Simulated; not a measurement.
The system is Hf3N2.

```
Hf N
1.0
     1.59943    0.92343    7.75484
    -1.59943    0.92343    7.75484
     0.00000   -1.84686    7.75484
Hf N
3 2
Direct
  0.00000 0.00000 0.00000
  0.22058 0.22058 0.22058
  0.77942 0.77942 0.77942
  0.38808 0.38808 0.38808
  0.61192 0.61192 0.61192
```

The cell comes from a database or a generator and needn't be the stable form of this composition.

```yaml
Program: an electronic-structure code
Task: single point
Functional: PBE
Potentials_or_basis: built-in PAW
Cutoff: "420 eV (not typed: the program's choice for these potentials)"
k_mesh: 10 × 10 × 10
Occupations: fermi-dirac, width 0.05 eV
Spin: no spin polarisation
```

On this cell: pressure 5.0 GPa; largest force 0.190 eV/Å; band gap on the k mesh none (metal or under the smearing width).

The same run follows on a disturbed copy (atoms moved at random, drawn with an rms of 0.05 Å):

```
CELL_PARAMETERS angstrom
1.59943 0.92343 7.75484
-1.59943 0.92343 7.75484
0.00000 -1.84686 7.75484
ATOMIC_POSITIONS crystal
Hf 0.98666 0.99099 0.02441
Hf 0.20131 0.22921 0.23060
Hf 0.78016 0.77106 0.78335
N 0.38342 0.39887 0.38646
N 0.60925 0.61460 0.61245
```

**Question.** What changes?

**Answer.** The energy (extrapolated to zero smearing) moves by +10.9 meV/atom; pressure 5.5 GPa; largest force 0.813 eV/Å; band gap on the k mesh none (metal or under the smearing width).

Forces on the atoms (eV/Å):
```
Hf  -0.112  0.769 -0.237
Hf   0.212  0.155  0.101
Hf  -0.252  0.121  0.668
N    0.306 -0.539 -0.300
N   -0.154 -0.506 -0.231
```

Stress tensor (GPa, compression positive):
```
 5.65 -0.42 -0.29
-0.42  6.01 -0.10
-0.29 -0.10  4.75
```

Time and hardware: of two timed runs behind this (PBE single point; inputs of 5 atoms), the shorter took 13 s of wall time and the longer 97 s, on 2 threads of Arm Neoverse V1. Launch command: `dft run input.yaml --threads 2 --pin off --max-ram 5120MiB --backend cpu --events-out ev --progress --plain --runs-dir out`. The hosts were shared, and the program was a development build.
